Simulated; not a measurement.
# 4 guesses for SiNi₂ and where they end

All numbers below come from DFT PBE, scalar-relativistic, plane waves, PAW. All cells share a 420 eV cutoff and Γ-centred k meshes spaced at most about 0.3 Å⁻¹ (about 0.25 or finer for metals, 2π included). No spin polarisation in the final relaxations.

Each guess was relaxed in cell and atoms at zero pressure, within the symmetry of its start. Temperature and zero-point effects are left out. Coordination counts Si atoms around Ni (those within 1.25 times the shortest such distance or 1.15 times the sum of covalent radii; a plus sign parts nearer from farther groups; a slash parts the counts of unlike sites).

```
guess                   made from  start group  V start (Å³/atom)         end group  V end (Å³/atom)  coordination at the end  gap on mesh (eV)  E over the lowest end (meV/atom)
    1                 random cell       P6/mmm               11.4                 ?                ?                        ?                 ?                                 ?
    2                 random cell        Fm-3m               12.5  Fm-3m (fluorite)             12.5                     Ni 4                 0                                98
    3  a cell as deposited in COD     P6_3/mmc               10.5  P6_3/mmc (Ni2In)             11.0                 Ni 3+2/6                 0                                 0
    4                 random cell         P4mm               14.2              P4mm             12.1                   Ni 1/4                 0                               379
```

Guess 1 as it starts:

Space group P6/mmm (No. 191). a = 3.634 Å, b = 3.634 Å, c = 5.976 Å, α = 90.00°, β = 90.00°, γ = 120.00°
| atom | site | symmetry | x | y | z |
| --- | --- | --- | --- | --- | --- |
| Si | 2c | -6m2 | 0.3333 | 0.6667 | 0.0000 |
| Ni | 4h | 3m. | 0.3333 | 0.6667 | 0.2957 |

Task: Predict the end of this guess and its energy over the lowest end.

Result: It ends in space group P6/mmm (No. 191), with a = 4.031 Å, c = 6.853 Å, 16.1 Å³/atom and no gap. It lies 1.08 eV/atom over the lowest end, above guess 4 and so the highest of the set. Counting Si atoms around Ni, this end has Ni 1 and the lowest (guess 3) has Ni 3+2/6. This end holds Si–Si nets (shortest 2.33 Å); in the lowest (guess 3) the shortest Si–Si distance is 3.37 Å.

```
CELL_PARAMETERS angstrom
4.03093 0.00000 0.00000
-2.01547 3.49089 0.00000
0.00000 0.00000 6.85284
ATOMIC_POSITIONS crystal
Si 0.33333 0.66667 0.00000
Si 0.66667 0.33333 0.00000
Ni 0.33333 0.66667 0.32887
Ni 0.33333 0.66667 0.67113
Ni 0.66667 0.33333 0.67113
Ni 0.66667 0.33333 0.32887
```

Energies over the elements count from the elements' standard structures at the same level, with no fitted energy shifts.

Task: Is the lowest end bound against the elements?

Result: Yes: its formation energy is −0.50 eV/atom. A negative formation energy is needed for stability but isn't enough: competing phases decide.

Trial moments died out on the coarse mesh in P6_3/mmc, Fm-3m, P4mm and P6/mmm; another magnetic start might hold. With atoms moved at random, P6_3/mmc came back. Other cells relaxed within their symmetry can be saddle points. Some candidate types were left out of the draw beforehand, so a known form may be missing.

The energies rise as Ni loses Si neighbours: the Ni2In-type end has the most Ni–Si contacts and the lowest energy, followed by fluorite, P4mm and finally P6/mmm, where each Ni keeps only one. This fits the bonding expected in a metal-rich silicide, where Ni 3d–Si 3p hybridisation in a densely packed metal framework gives much of the cohesion. The P6/mmm end instead separates the elements into Si nets and Ni layers, and its open packing probably adds to the penalty. Volume alone doesn't set the order, since P4mm is denser than fluorite yet lies higher. Set against the formation energy of the lowest end, fluorite and P4mm are still bound relative to the elements, while P6/mmm is not.

The Ni2In type is the known high-temperature form of Ni₂Si; the low-temperature form is orthorhombic, of the Co2Si type, and is absent from these ends. The ranking therefore supports the hexagonal cell as the best of these four, but not as the ground state.

Wall-clock times with 3 to 6 atoms in the input, where recorded: PBE single point (4 runs), 1.5 to 5.8 s each; PBE cell relaxation (4 runs), 11 to 34 s each. They ran on one thread of AMD EPYC 9R45 (Zen 5). Launch command: `dft run input.yaml --threads 1 --pin off --max-ram 2560MiB --backend cpu --events-out ev --progress --plain --runs-dir out`. The times give a sense of scale, and aren't a controlled comparison. The hosts were shared, so the times are rough. The program was a development build.
